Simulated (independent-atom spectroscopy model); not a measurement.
## La₄PdO₇: neutron scattering length density

Material: La₄PdO₇, density 6.908 g/cm³ (from a cell in the Crystallography Open Database). Calculated from tabulated bound coherent scattering lengths (real part) and cross sections, with absorption scaled as 1/v; nuclear scattering only.

Input settings:

```yaml
task: "neutron"
elements: ["La", "Pd", "O"]
counts: [4, 1, 7]
density: 6.908   # g/cm^3
wavelength: 6.0   # A
hydrogen: "none present"
```

Wavelength 6 Å.

- Scattering length density: 4.27 × 10⁻⁶ Å⁻²
- Critical q: 0.0147 Å⁻¹
- Absorption coefficient: 0.767 cm⁻¹
- Incoherent coefficient: 0.0248 cm⁻¹
- N × coherent cross section (no crystal structure): 0.366 cm⁻¹
- 1/e length, absorption and incoherent: 12.6 mm
- X-ray scattering length density at Cu Kα (rₑNΣf₁, Henke): 49.3 × 10⁻⁶ Å⁻²
